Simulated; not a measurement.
r2SCAN + D3(BJ)-ATM volumes against measured ones

Plane waves and PAW to 500 eV, scalar-relativistic (no spin–orbit coupling). k-meshes: ThAs 8×8×8, ThCu2P2 8×8×4, ThSb2 6×6×4, ThSi2Pt2 8×8×8, ThTe 6×6×6. Gaussian smearing of 0.05 eV, spin: none. Each cell was relaxed to zero pressure and fitted.

```
compound  space group  measured volume (Å³/atom)
    ThAs        Fm-3m                      26.62
 ThCu2P2        P-3m1                      18.18
   ThSb2       P4/nmm                      28.97
ThSi2Pt2       I4/mmm                      17.72
    ThTe        Pm-3m                      28.02
```

**Question.** How far off is r2SCAN + D3(BJ)-ATM?

**Answer.** 
```
compound  computed V0 (Å³/atom)  error (%)  B0 (GPa)
    ThAs                  26.91       +1.1       108
 ThCu2P2                  17.85       -1.8       121
   ThSb2                  29.48       +1.8        78
ThSi2Pt2                  17.79       +0.4       168
    ThTe                  28.36       +1.2        90
```

Over these 5 crystals the mean error is +0.5 % and the mean absolute one 1.3 %. The measured cells are mostly at room temperature, the calculation at zero kelvin without zero-point motion; part of the error can come from the PAW datasets, made for PBE, and from the spin–orbit coupling left out. Runs with a U, poor fits and states in doubt are left out.

Caveats: pairwise dispersion coefficients are little tested past Rn; the cell was built from a structure type's sites at the measured volume (ThAs, ThSb2, ThSi2Pt2, ThTe).

Timing: 30 of the runs behind this (inputs of 2 to 6 atoms) took 0.76 to 23 s of wall time each (median 7.1 s), on 4 to 8 threads of various Arm Neoverse and Intel Xeon processors. Launch command of the longest: `dft run input.yaml --threads 8 --pin off --max-ram 12288MiB --backend cpu --events-out ev --progress --plain --runs-dir out`. The hosts were shared, and the program was a development build.
